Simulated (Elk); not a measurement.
NaF: Kohn–Sham core eigenvalues

```
Na F
1.0
     0.00000    2.28589    2.28589
     2.28589    0.00000    2.28589
     2.28589    2.28589    0.00000
Na F
1 1
Cartesian
  0.0000 0.0000 0.0000
  2.2859 2.2859 2.2859
```

Atom numbers follow the list: Na1, F2.

The cell is the one relaxed in the Materials Project (mp-682), not relaxed further here; entries there can be hypothetical.

All numbers below come from DFT, PBE, all-electron APW+lo, Dirac cores, scalar-relativistic bands (Elk 11.2.3 with local patches).

Numerical set-up: a Γ-centred 10×10×10 k mesh, Fermi–Dirac smearing of 0.0136 eV, R·Kmax = 8 on the mean sphere radius, lmax = 10, no spin polarisation; Elk's stock basis has no local orbital for empty d or f shells, so empty levels can lie too high; no run of a second program bears this one out, and levels, gaps and moments can depend on Elk's basis and start.

Levels are Kohn–Sham eigenvalues in eV below the valence-band top. Cores are solved by the Dirac equation on point nuclei, without Breit or QED terms; the bands are scalar-relativistic. These are initial-state values: measured binding energies are usually larger (except deep s levels of the heaviest atoms), while splittings and shifts carry over better.

Na1 (sphere radius 2.07 bohr, 10.03 e inside): 1s 1023.69
F2 (sphere radius 1.89 bohr, 8.88 e inside): 1s 650.58

Time and hardware: the Elk run behind this (2 atoms in its input) took 38 s of wall time on one thread (processor not recorded).
